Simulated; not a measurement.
**LaMg3: how the settings move a single-point run**

Aim: see which settings change the result for LaMg3, by how much, and at what cost.

Method: reference: DFT, LDA, PAW with the program's default frozen-core files, scalar-relativistic.

## (1) The starting structure

Symmetry: I4/mmm, No. 139, tetragonal system. The conventional cell has a = 5.281 Å, b = 5.281 Å, c = 7.491 Å, α = 90.00°, β = 90.00°, γ = 90.00°. La (site symmetry 4/mmm) is surrounded by 8 Mg at 3.24 Å. Mg (site symmetry 4/mmm) has 8 Mg at 3.24 Å as nearest neighbours. Mg (site symmetry -4m2) has 4 La at 3.24 Å and 4 Mg at 3.24 Å as nearest neighbours.

Coordinates:

```
La Mg
1.0
    -2.64044    2.64044    3.74527
     2.64044   -2.64044    3.74527
     2.64044    2.64044   -3.74527
La Mg
1 3
Direct
  0.00000 0.00000 0.00000
  0.50000 0.50000 0.00000
  0.25000 0.75000 0.50000
  0.75000 0.25000 0.50000
```

## (2) Baseline

Contents of input.yaml:

```yaml
crystal:
  lattice:
    - [-2.640440075, 2.640440075, 3.74527102]
    - [2.640440075, -2.640440075, 3.74527102]
    - [2.640440075, 2.640440075, -3.74527102]
  atoms:
    - { symbol: La, position: [0.0, 0.0, 0.0] }
    - { symbol: Mg, position: [0.5, 0.5, 0.0] }
    - { symbol: Mg, position: [0.25, 0.75, 0.5] }
    - { symbol: Mg, position: [0.75, 0.25, 0.5] }
kpoints:
  mp_grid: { grid: [9, 9, 9] }
  band_path:
    path:
      - [0.0, 0.0, 0.0]
      - [0.0, 0.0, 0.5]
      - [0.25, 0.25, 0.25]
      - [0.0, 0.5, 0.0]
      - [0.0, 0.0, 0.0]
      - [0.5, 0.5, -0.5]
      - [0.3742585094, 0.6257414906, -0.3742585094]
      - [-0.3742585094, 0.3742585094, 0.3742585094]
      - [0.0, 0.0, 0.0]
    npoints: 14
scf:
  occupations: { method: fermi_dirac, width: 0.05 }
hamiltonian:
  xc: lda
  pseudopotentials: { kind: paw }
output:
  forces: true
  stress: true
  eigenvalues: true
  efg: { contact_densities: true }
  populations: true
  bader: true
  dos: { projected: true, de: 0.2, e_range: [-14, 8] }
  write_density: true
  write_potential: true
  elf: true
  volumetric_format: npy
```

Launch:

```bash
$ dft run input.yaml --threads 1 --pin off --max-ram 4096MiB --backend cpu --events-out ev --progress --plain --runs-dir out
```

## (3) Changed: mp_grid.grid [3, 3, 3], occupations.method tetrahedron, width left out

input.yaml: that of step 2 with these lines changed.

```diff
@@ -11,3 +11,3 @@
 kpoints:
-  mp_grid: { grid: [9, 9, 9] }
+  mp_grid: { grid: [3, 3, 3] }
   band_path:
@@ -25,3 +25,3 @@
 scf:
-  occupations: { method: fermi_dirac, width: 0.05 }
+  occupations: { method: tetrahedron }
 hamiltonian:
@@ -35,4 +35,2 @@
   populations: true
-  bader: true
-  dos: { projected: true, de: 0.2, e_range: [-14, 8] }
   write_density: true
```

## (4) Changing settings: occupations.method tetrahedron, hubbard.sites [{species: La, l: f, u_eff: 4.0}], hubbard.double_counting fll, width left out

input.yaml: that of step 2 with these lines changed.

```diff
@@ -25,3 +25,3 @@
 scf:
-  occupations: { method: fermi_dirac, width: 0.05 }
+  occupations: { method: tetrahedron }
 hamiltonian:
@@ -29,2 +29,3 @@
   pseudopotentials: { kind: paw }
+  hubbard: { sites: [{ species: La, l: f, u_eff: 4.0 }], double_counting: fll }
 output:
@@ -35,7 +36 @@
   populations: true
-  bader: true
-  dos: { projected: true, de: 0.2, e_range: [-14, 8] }
-  write_density: true
-  write_potential: true
-  elf: true
-  volumetric_format: npy
```

**Question.** What will these runs give? Wanted: for each run, ending; energy change; pressure; gap; force.

The runs gave:

```
                                                                                                                            run     ending                                               energy change  pressure (GPa)  gap (eV)  force (eV/Å)  cycles   time
                                                                                                                      reference  converged                                                           0            -2.2      0.00          0.00       7   25 s
                                                      1: mp_grid.grid [3, 3, 3], occupations.method tetrahedron, width left out  converged                                        +21.2 meV/atom (σ→0)            -2.0      0.00          0.00       6  4.6 s
2: occupations.method tetrahedron, hubbard.sites [{species: La, l: f, u_eff: 4.0}], hubbard.double_counting fll, width left out  converged  +42.6 meV/atom (σ→0) (U changed: no physical gain or loss)            -1.9      0.00          0.00       7   11 s
```

Times don't compare one to one where runs were asked for different outputs or read a saved state (see the inputs); cycles may leave out searches for a lower state.

Residual by cycle in the longest SCF loop of each run; runs are numbered as in the table. The quantity is the density residual dr2, in eV.

```
cycle  reference    run 1   run 2
    1     0.0178   0.0135   0.882
    2    0.00287  0.00234    0.37
    3     4.6e-4   3.0e-4  0.0147
    4     2.1e-5   1.5e-5  8.2e-4
    5     1.7e-6   3.7e-7  2.6e-5
    6     2.0e-7   2.2e-8  8.7e-7
    7     1.8e-9        -  3.8e-8
```

What this shows: «mp_grid.grid [3, 3, 3], occupations.method tetrahedron, width left out» moves the energy by +21.2 meV/atom. A changed U is a change of model: its shifts are not errors of convergence.

Time and hardware: 3 timed runs behind this (inputs of 4 atoms) took 4.6 to 25 s of wall time each, on one thread of Intel Xeon 6975P-C (Granite Rapids). The hosts were shared with other jobs. The program was a development build.
